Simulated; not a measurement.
A sound run on MnHg (Pm-3m), parallel moments (DFT, PBE, PAW with the program's default frozen-core files, scalar-relativistic):

```yaml
crystal:
  lattice:
    - [3.315, 3.315, 0.0]
    - [3.315, 0.0, 3.315]
    - [3.315, 0.0, -3.315]
  atoms:
    - { symbol: Mn, position: [0.5, 0.25, 0.75], spin: 4.0 }
    - { symbol: Mn, position: [0.5, 0.75, 0.25], spin: 4.0 }
    - { symbol: Hg, position: [0.0, 0.0, 0.0] }
    - { symbol: Hg, position: [0.0, 0.5, 0.5] }
magnetization:
  spin_polarized: true
kpoints:
  mp_grid: { grid: [9, 9, 9] }
scf:
  occupations: { method: fermi_dirac, width: 0.1 }
  lower_state_search: "off"
hamiltonian:
  xc: pbe
  pseudopotentials: { kind: paw }
output:
  forces: true
  stress: true
  eigenvalues: true
  populations: true
```

It converged in 10 iterations. Site moments (μB): Mn1 3.85, Mn2 3.85, Hg3 -0.03, Hg4 -0.03. Cell moment 7.74 μB. Pressure 0.20 GPa.

The input is then changed, output keys apart:

```diff
-  xc: pbe
+  xc: rpbe
```

What happens?

The run converged. Free energy -35461.9063 eV against -35423.2444 eV (not comparable, since the functional, the files or the filling changed), cell moment 7.82 μB, pressure 3.89 GPa.
```
Engine: dft
Pseudopotentials: kind: paw
Pseudopotential: Mn, paw, valence charge 15, recommended cutoff 420 eV (normal), Mn.paw
Pseudopotential: Hg, paw, valence charge 20, recommended cutoff 420 eV (normal), Hg.paw
Functional definition: RPBE
  parameter kappa = 0.804
  parameter beta = 0.06672455060314922
  exchange = rpbe_x(kappa = kappa, mu = beta*pi^2/3)
  correlation = pbe_c(beta = beta)
Crystal: 4 atoms, lattice volume = 72.859 Å³
Basis set: ecut = 420 eV, 1411 PW (Γ), exchange–correlation on 64×64×64 points (8 copies of the dense FFT grid, shifted against one another)
Bands: 47, of which v1, the nominal top of the filled ones, is band 35 counted from 1 (34 counted from 0)
Symmetry: 96 space group operations
Space group: Pm-3m (ITA 221), of the structure as read, at distance tolerance 4.2e-5 Å
Magnetic group: BNS 221.92 (UNI 1594), of the structure as read, at distance tolerance 4.2e-5 Å
k-points: 35 of 729
Non-local potential: Mn, projectors of the file, l = 0: 3, l = 1: 2, l = 2: 3, l = 3: 1
Non-local potential: Hg, projectors of the file, l = 0: 3, l = 1: 2, l = 2: 2, l = 3: 1
PAW form: soft (Blöchl's): semilocal exchange-correlation on the pseudo side does not see the compensation charge
[...]
  max |Σ_I F_I| component: 2.24e-27 eV/Å
--- Stress (GPa, compression-positive) ---
        3.890768       0.000000      -0.000000
       -0.000000       3.890768      -0.000000
        0.000000      -0.000000       3.890768
  P = ⅓ Tr σ = 3.8908 GPa (38.908 kbar)
--- Band table (eV; the first three rows and the last of 70) ---
  k-point 0 ↑: bands = ["-99.1152", "-99.1145", "-65.1599", "-65.1572", "-47.5784", "-47.5784", "-47.5784", "-47.5680", "-47.5680", "-47.5680", "-33.8595", "-33.8595", "-33.8595", "-33.8458", "-33.8458", "-33.8458", "6.7464", "8.0980", "8.0980", "8.2660", "8.2660", "8.2660", "9.2367", "9.2367", "9.2367", "9.8848", "9.8848", "12.6354", "12.6354", "12.6354", "13.4140", "13.4140", "14.2793", "14.2793 …
  k-point 1 ↑: bands = ["-99.1152", "-99.1146", "-65.1598", "-65.1573", "-47.5782", "-47.5781", "-47.5781", "-47.5684", "-47.5684", "-47.5683", "-33.8591", "-33.8591", "-33.8590", "-33.8463", "-33.8462", "-33.8462", "6.8919", "8.1438", "8.1438", "8.2583", "8.2950", "8.2950", "9.2126", "9.2126", "9.2374", "9.8061", "9.8061", "12.4560", "12.7228", "12.7228", "13.4093", "13.4093", "14.1655", "14.2504 …
  k-point 2 ↑: bands = ["-99.1151", "-99.1146", "-65.1596", "-65.1575", "-47.5773", "-47.5772", "-47.5772", "-47.5693", "-47.5693", "-47.5692", "-33.8579", "-33.8579", "-33.8578", "-33.8477", "-33.8474", "-33.8474", "7.3114", "8.2603", "8.2756", "8.2756", "8.3793", "8.3793", "9.1401", "9.1401", "9.2245", "9.6025", "9.6025", "11.9409", "12.9431", "12.9431", "13.4087", "13.4087", "13.9215", "14.1671 …
  k-point 34 ↓: bands = ["-99.0837", "-99.0837", "-61.0126", "-61.0123", "-47.5440", "-47.5438", "-47.5384", "-47.5363", "-47.5309", "-47.5307", "-29.7645", "-29.7644", "-29.7557", "-29.7525", "-29.7442", "-29.7440", "8.2917", "8.3138", "8.3544", "8.4741", "8.8688", "8.8970", "8.9150", "9.0486", "9.1606", "9.1977", "11.1936", "11.7632", "13.4179", "13.4929", "16.3952", "16.5887", "16.7881", "16.89 …
--- Löwdin populations: 4 sites ---
  site symbol       q [e]    m [muB]
     0     Mn     14.8253     4.0443
     1     Mn     14.8253     4.0443
     2     Hg     19.3578     0.0081
     3     Hg     19.3578     0.0081
  spilling = 0.023339 (of n_electrons = 70.000000)
```

Of two timed runs behind this (inputs of 4 atoms), the shorter took 3.9 s of wall time and the longer 4.9 s, on 2 threads of Intel Xeon 6975P-C (Granite Rapids). Launch command: `dft run input.yaml --threads 2 --pin off --max-ram 6144MiB --backend cpu --events-out ev --progress --plain --runs-dir out`. The hosts were shared, and the program was a development build.
